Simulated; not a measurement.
A run on ZnS (R3m) from a database structure left the output below. Cell and atoms come from a relaxation with PBEsol.

Structure:
```cif
data_structure
_symmetry_space_group_name_H-M 'P 1'
_symmetry_Int_Tables_number 1
_cell_length_a 9.5533
_cell_length_b 9.5533
_cell_length_c 9.5533
_cell_angle_alpha 22.845
_cell_angle_beta 22.845
_cell_angle_gamma 22.845
_cell_volume 115.32
loop_
_atom_site_label
_atom_site_type_symbol
_atom_site_fract_x
_atom_site_fract_y
_atom_site_fract_z
_atom_site_occupancy
Zn1 Zn 0.99998 0.99998 0.99998 1
Zn2 Zn 0.22229 0.22229 0.22229 1
Zn3 Zn 0.44457 0.44457 0.44457 1
S1 S 0.08326 0.08326 0.08326 1
S2 S 0.52782 0.52782 0.52782 1
S3 S 0.30539 0.30539 0.30539 1
```

Main lines of the log:
```
Functional definition: PBEsol
Crystal: 6 atoms, lattice volume = 115.318 Å³
Basis set: ecut = 420 eV, 2269 PW (Γ)
Bands: 33, of which v1, the nominal top of the filled ones, is band 27 counted from 1 (26 counted from 0)
Symmetry: 6 space group operations
k-points: 68 of 216 (irreducible under 2 space group operations, time reversal used)
preconditioner: auto → Resta (q_TF=auto, 2.404 Å⁻¹)  ε∞=6.7  [insulator: Δε(μ)=2.080 eV  ℏωp=25.4 eV]
SCF 1 converged in 11 iterations: F = -12502.306241 eV  dr2 = 5.43e-11
SCF 1 converged in 5 iterations: F = -12502.277365 eV  dr2 = 2.70e-8
WARN: field response: ε∞ stands inside a basis, on 10×10×10 points; the force constants stand on the 6×6×6 k-mesh, whose period is 10.99 times the interband length at k = (0.0000, 0.0000, 0.0000), direct gap 2.131 eV, under 14 […]
Free energy (F): -12502.306241 eV
Fermi energy:    6.045485 eV
--- Phonons (Γ-DFPT): 12 representative perturbations + reference, on 68 of 216 k-points ---
  Γ frequencies (cm⁻¹): 0.00 0.00 0.00 63.75 63.75 64.67 64.67 170.45 171.73 277.50 280.55 280.55 284.54 284.54 288.87 288.87 335.65 336.42
  ε∞ (high-frequency dielectric tensor):
        6.025316     0.000000     0.000000
        0.000000     6.025316     0.000000
        0.000000     0.000000     6.104108
  ε⁰ (static dielectric tensor: ions relaxed, cell fixed):
        8.778904     0.000000     0.000000
        0.000000     8.778904     0.000000
        0.000000     0.000000     9.124375
  ε⁰ − ε∞ (ionic part):
        2.753588     0.000000     0.000000
        0.000000     2.753588     0.000000
        0.000000     0.000000     3.020268
  Born effective charges Z* (e; rows j = field, columns β = displacement):
    site 0:
         1.92752    0.00000    0.00000
         0.00000    1.92752    0.00000
         0.00000    0.00000    1.96146
    site 1:
         1.90988    0.00000    0.00000
         0.00000    1.90988    0.00000
         0.00000    0.00000    1.98751
    site 2:
         1.88710    0.00000    0.00000
         0.00000    1.88710    0.00000
         0.00000    0.00000    1.98180
    site 3:
        -1.89820    0.00000    0.00000
         0.00000   -1.89820    0.00000
         0.00000    0.00000   -1.99899
    site 4:
        -1.91106    0.00000    0.00000
         0.00000   -1.91106    0.00000
         0.00000    0.00000   -1.97009
    site 5:
        -1.91525    0.00000    0.00000
         0.00000   -1.91525    0.00000
         0.00000    0.00000   -1.96168
  ε∞ is read to err by 3.0e-2, Z* by 1.6e-2 e
  optical modes at Γ without the LO–TO term, one row a degenerate level:
      ω (cm⁻¹)  modes    IR ((D/Å)²/amu)
         63.75      2             0.0006
         64.67      2             0.0000
        170.45      1             0.0001
        171.73      1             0.0002
        277.50      1            12.5731
        280.55      2            23.3079
        284.54      2             0.0125
        288.87      2             0.1099
        335.65      1             0.0009
        336.42      1             0.0008
  optical modes at Γ + LO–TO along q̂ = [1.0000, 0.0000, 0.0000]:
      ω (cm⁻¹)  modes    IR ((D/Å)²/amu)
         63.75      1             0.0003
         63.75      1             0.0001
         64.67      1             0.0000
         64.67      1             0.0000
        170.45      1             0.0001
        171.73      1             0.0002
        277.50      1            12.5731
        280.55      1            11.6540
        284.54      1             0.0000
        284.54      1             0.0062
        288.82      1             0.0013
        288.87      1             0.0550
        335.65      1             0.0009
        336.42      1             0.0008
        338.67      1            11.7141
  optical modes at Γ + LO–TO along q̂ = [0.0000, 1.0000, 0.0000]: as above
  optical modes at Γ + LO–TO along q̂ = [0.0000, 0.0000, 1.0000]:
      ω (cm⁻¹)  modes    IR ((D/Å)²/amu)
         63.75      2             0.0006
         64.67      2             0.0000
        170.45      1             0.0000
        171.73      1             0.0001
        280.55      2            23.3079
        284.54      2             0.0125
        288.87      2             0.1099
        335.58      1             0.2104
        336.36      1             0.2212
        339.40      1            12.1435
```

Problem. Write the input file that gave this output.

Solution.
```yaml
crystal:
  # lattice and atoms as above
kpoints:
  mp_grid: { grid: [6, 6, 6] }
hamiltonian:
  xc: pbesol
scf:
  occupations: { method: fixed }
phonons:
  method: dfpt
  dielectric: true
  qpoints: [[0, 0, 0]]
  rigid_motions: translations
```
Frequencies at Γ with ε∞ and Born charges come from phonons by dfpt with dielectric on. Not every key shows in the log; this is the file that was used, less any keys that only write grids.

The log's warnings on the mesh tell which of these values aren't settled.

Command: `dft run input.yaml --threads 4 --pin off --max-ram 5529MiB --backend cpu --events-out ev --progress --plain --runs-dir out`. It took 7.1 min on 4 threads of Arm Neoverse V1, on a shared host, load about 0.5 per core; peak host memory 1.9 GiB.

Spin-unpolarised throughout; all numbers are computed.
